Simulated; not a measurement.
Rigid (001) slab of C, space group P6_3/mmc (No. 194):

```
C
1.0
     2.46498    0.00000    0.00000
    -1.23249    2.13474    0.00000
     0.00000    0.00000   27.10765
C
8
Direct
  0.00000 0.00000 0.31356
  0.66667 0.33333 0.31356
  0.00000 0.00000 0.43785
  0.33333 0.66667 0.43785
  0.00000 0.00000 0.56215
  0.66667 0.33333 0.56215
  0.00000 0.00000 0.68644
  0.33333 0.66667 0.68644
```

Level of theory: DFT PBE+D3(BJ), scalar-relativistic, plane waves, PAW. Cutoff 420 eV; k points 12×12×1 on the computed 9-atom cell (Γ-centred); Gaussian smearing, width 0.10 eV; no spin polarisation. A dipole correction removes the field between periodic images along c.

An adatom of O is held over the places (i/4, j/4) of the 1×1 surface cell, counted from the highest atom (C), and only its height relaxes; one adatom per 5.3 Å². This grid misses the threefold hollows of the hexagonal cell, which often bind best.

Heights over the highest slab atom in Å:

```
i j=0   j=1   j=2   j=3
0  1.50  1.29  1.38  1.29
1  1.29  1.29  1.36  1.36
2  1.38  1.45  1.38  1.36
3  1.29  1.45  1.45  1.29
```

Q: Among these places, where is the adatom most and least stable, and how far apart in energy?

A: Lowest at (i, j) = (0, 1), (0, 3), (1, 0), (1, 1), (3, 0), (3, 3); highest at (2, 1), (3, 1), (3, 2), 1.84 eV above. All energies in eV:

```csv
i,j=0,j=1,j=2,j=3
0,1.03,0.00,1.00,0.00
1,0.00,0.00,0.30,0.30
2,1.00,1.84,1.00,0.30
3,0.00,1.84,1.84,0.00
```

Spin polarisation was left out, and a magnetic state may lie lower.

Cost: 6 runs of about 14 core-minutes in all, on Arm Neoverse V1 (shared hosts).